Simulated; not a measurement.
**How much do the gradients of Cu2O with a Cu vacancy depend on the method?**

Cell: a supercell of Cu2O (cuprite type, Pn-3m) built from a COD entry, with the ions relaxed around the defect (PBE).

```
CELL_PARAMETERS angstrom
-4.26000 4.26000 4.26000
4.26000 -4.26000 4.26000
4.26000 4.26000 -4.26000
ATOMIC_POSITIONS crystal
Cu 0.75053 0.75053 0.24974
Cu 0.75063 0.25072 0.75013
Cu 0.25072 0.75063 0.75013
Cu 0.73279 0.49180 0.49123
Cu 0.25059 0.99407 0.50647
Cu 0.25054 0.50712 0.99351
Cu 0.76851 0.00940 0.00879
Cu 0.49166 0.49166 0.73207
Cu 0.00937 0.00937 0.76764
Cu 0.99423 0.50720 0.25015
Cu 0.50720 0.99423 0.25015
Cu 0.49180 0.73279 0.49123
Cu 0.99407 0.25059 0.50647
Cu 0.00940 0.76851 0.00879
Cu 0.50712 0.25054 0.99351
O 0.02705 0.02705 0.02625
O 0.49967 0.49967 0.99101
O 0.49990 0.99178 0.49935
O 0.99178 0.49990 0.49935
O 0.47419 0.47419 0.47356
O 0.00131 0.00131 0.50869
O 0.00141 0.50962 0.00090
O 0.50962 0.00141 0.00090
```

Atoms are numbered from 1 in the order listed; like atoms form one site, named after its first atom.

First run. The numbers come from a DFT calculation (PBE, plane waves and PAW, scalar-relativistic, collinear spin, 420 eV cutoff, Γ-centred 3×3×3 k-points, Fermi–Dirac smearing 0.01 eV). Start moments as typed (μB): 0 0 0 0 0 0 0 0 0 0 0 0 0 0 0 0.5 0 0 0 0.5 0 0 0 by atom.

```json
{"site": "Cu1", "atom": "1", "V_zz (10²¹ V/m²)": "-4.34", "η": "0.21", "m (μB)": "0.00"}
{"site": "Cu4", "atom": "4", "V_zz (10²¹ V/m²)": "-4.55", "η": "0.33", "m (μB)": "0.00"}
{"site": "Cu5", "atom": "5", "V_zz (10²¹ V/m²)": "-4.17", "η": "0.17", "m (μB)": "0.00"}
{"site": "O16", "atom": "16", "V_zz (10²¹ V/m²)": "-4.64", "η": "0.00", "m (μB)": "0.00"}
{"site": "O17", "atom": "17", "V_zz (10²¹ V/m²)": "-0.99", "η": "0.38", "m (μB)": "0.00"}
{"site": "O18", "atom": "18", "V_zz (10²¹ V/m²)": "-0.99", "η": "0.36", "m (μB)": "0.00"}
{"site": "O20", "atom": "20", "V_zz (10²¹ V/m²)": "-4.65", "η": "0.00", "m (μB)": "0.00"}
{"site": "O21", "atom": "21", "V_zz (10²¹ V/m²)": "-0.99", "η": "0.37", "m (μB)": "0.00"}
{"site": "O22", "atom": "22", "V_zz (10²¹ V/m²)": "-0.98", "η": "0.37", "m (μB)": "0.00"}
```

Second run. The same atoms and settings, except that the functional is r2SCAN and the cutoff is 500 eV.

Task: What does the second run give?

Result: 

```csv
site,atom,V_zz,η,change of V_zz,m (μB)
Cu1,1,-6.81,0.14,-2.47,0.02
Cu4,4,-6.84,0.21,-2.29,0.02
Cu5,5,-6.53,0.11,-2.36,0.02
O16,16,-4.63,0.00,+0.01,0.01
O17,17,-0.93,0.46,+0.06,0.01
O18,18,-0.93,0.45,+0.06,0.01
O20,20,-4.64,0.00,+0.01,0.01
O21,21,-0.94,0.45,+0.05,0.01
O22,22,-0.93,0.46,+0.05,0.01
```

The largest change of V_zz is on Cu1, from -4.34 to -6.81. In per cent, |V_zz| changes by +50 to +57 on Cu, 0 on O (all sites that start above 2). The absolute magnetisation of the cell goes from 0.0 to 0.4 μB.

The defect repeats with the cell of 23 atoms, so it feels its images: sites between two images don't show the values beside a lone defect, and zeros or small values of η there can come from the images' arrangement. Cu carries a gradient in the pure host already, so the values there aren't the defect's effect alone. The defect cell has no gap above 0.1 eV on its mesh, so the values can hang on the smearing and the k-mesh. Semilocal functionals underestimate gradients at Cu(I) with two or three neighbours, in Cu₂O by a fifth to nearly a half.
For the first run: The centre was started off its lattice site, so that it could distort. The start moments die out, and the run ends without spin.
For the second run: The program didn't check the stability of this electronic state in full, so a lower one may lie near. The cell keeps the host's lattice, where the r2SCAN pressure is -5 GPa.

Of two timed runs behind this (inputs of 23 atoms), the shorter needed 5 min of wall time and the longer 6.1 min, on 4 threads of Arm Neoverse V2. Launch command: `dft run input.yaml --threads 4 --pin off --max-ram 10240MiB --backend cpu --events-out ev --progress --plain --runs-dir out`. The machines were shared, and the program was a development build.
